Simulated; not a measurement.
**MgO2H2 (P-3m1) under strain**

MgO2H2 (from a published structure, hydrogen sites as listed), relaxed with r2SCAN+rVV10 in a PAW code. Space group P-3m1 (No. 164), trigonal; conventional cell a = 3.134 Å, c = 4.613 Å, 7.85 Å³ an atom. Mg is surrounded by 6 O at 2.09 Å; H is surrounded by 1 O at 0.96 Å; O is surrounded by 1 H at 0.96 Å and 3 Mg at 2.09 Å.

The axes x, y and z are those of this cell:
```
Mg H O
1.0
     2.71387   -1.56685    0.00000
     2.71387    1.56685    0.00000
    -0.00001    0.00000    4.61251
Mg H O
1 2 2
Cartesian
  0.0000 0.0000 0.0000
  1.8092 0.0000 2.6141
  3.6185 0.0000 1.9984
  1.8092 0.0000 3.5752
  3.6185 0.0000 1.0373
```

Unstrained: With PBE the gap is 4.596 eV and direct, at Γ. With r2SCAN the gap is 5.321 eV and direct, at Γ. HSE06 gives a direct gap of 6.452 eV at Γ. Meshes: PBE 12×12×6, r2SCAN 12×12×6, HSE06 6×6×4. Strains are changes of length per length. After each strain the atoms were relaxed again with r2SCAN+rVV10 in this cell and within any symmetry left, so distortions that break it or need a larger cell weren't tested; points keep the names that they have in the unstrained zone. No spin polarisation; the structure comes from an open crystallographic database, the properties from the calculation.

Changes of the least gap in eV (an overlap counts as a negative gap):
```tsv
strain	volume change (%)	space group	PBE	r2SCAN	HSE06
biaxial +5.99 % in x and y, z held	+12.3	P-3m1	-0.545	-0.589	-0.624
epitaxial -5.83 % in the xy plane, free normal strain +2.62 %	-9.0	P-3m1	+0.299	+0.319	+0.369
uniaxial -4.84 % along y	-4.8	C2/m	+0.104	+0.118	+0.136
```

Biaxial +5.99 % in x and y, z held. HSE06: the gap goes from 6.452 to 5.828 eV (-0.624 eV). Stress change with PBE, compression positive: xx -11.08, yy -11.08, zz -2.49 GPa.

Epitaxial -5.83 % in the xy plane, free normal strain +2.62 %. HSE06: the gap goes from 6.452 to 6.821 eV (+0.369 eV). Stress change with PBE, compression positive: xx +16.50, yy +16.50, zz +1.22 GPa.

Uniaxial -4.84 % along y, other directions held. HSE06: the gap goes from 6.452 to 6.588 eV (+0.136 eV). Stress change with PBE, compression positive: xx +3.02, yy +9.91, zz +1.54, xz +0.19 GPa.

The meshes of the hybrids are coarse, so their gaps aren't converged to the digits shown.

Wall times with 5 atoms in the input: PBE single point (4 runs), 1.2 to 2.6 s each; r2SCAN single point (4 runs), 2.4 to 5.2 s each; HSE06 single point (4 runs), 17 to 23 s each. They ran on 4 threads of Arm Neoverse V1. Launch command: `dft run input.yaml --threads 4 --pin off --max-ram 4608MiB --backend cpu --events-out ev --progress --plain --runs-dir out`. Each time covers all that its run computed. The hosts were shared, so the times are rough. The program was a development build.
